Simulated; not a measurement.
**Strain response of CaPd$_{5}$**

Method: DFT PBEsol, scalar-relativistic, plane waves, PAW. Settings: 420 eV cutoff, 12×12×8 k-mesh, Gaussian smearing of 0.10 eV, no spin polarisation.

Starting point, cell and atoms relaxed:

```
Ca Pd
1.0
     5.25998    0.00000    0.00000
    -2.62999    4.55528    0.00000
     0.00000    0.00000    4.38106
Ca Pd
1 5
Direct
  0.00000 0.00000 0.00000
  0.50000 0.00000 0.50000
  0.50000 0.50000 0.50000
  0.00000 0.50000 0.50000
  0.33333 0.66667 0.00000
  0.66667 0.33333 0.00000
```

Deformation: uniaxial strain along c, with the lengths of a and b and the atoms relaxed and the angles held, all within the symmetry that the strain leaves. Energies are extrapolated to zero smearing.

```csv
strain (%),ΔE (meV/atom),a (Å),b (Å),c (Å)
-3.0,9.8,5.316,5.316,4.250
-1.5,2.0,5.287,5.287,4.315
+0.0,0.0,5.260,5.260,4.381
+1.5,2.7,5.235,5.235,4.447
+3.0,9.6,5.213,5.213,4.512
```

Problem. What stiffness (1/V) d²E/dε² at zero strain does a cubic fit over all points give?

Solution. A cubic fit gives (1/V) d²E/dε² = 198 GPa at zero strain (Young's modulus along this axis, angles held).

Problem. How does the free axis a answer a small strain?

Solution. Between the innermost points its strain is -0.33 times the applied one.

Wall-clock times with 6 atoms in the input, where recorded: PBEsol single point, 29 s; PBEsol cell relaxation (4 runs), 4.5 to 4.9 min each. They ran on one thread of Arm Neoverse V2. The times give a sense of scale, and aren't a controlled comparison. The hosts were shared, so the times are rough. The program was a development build.
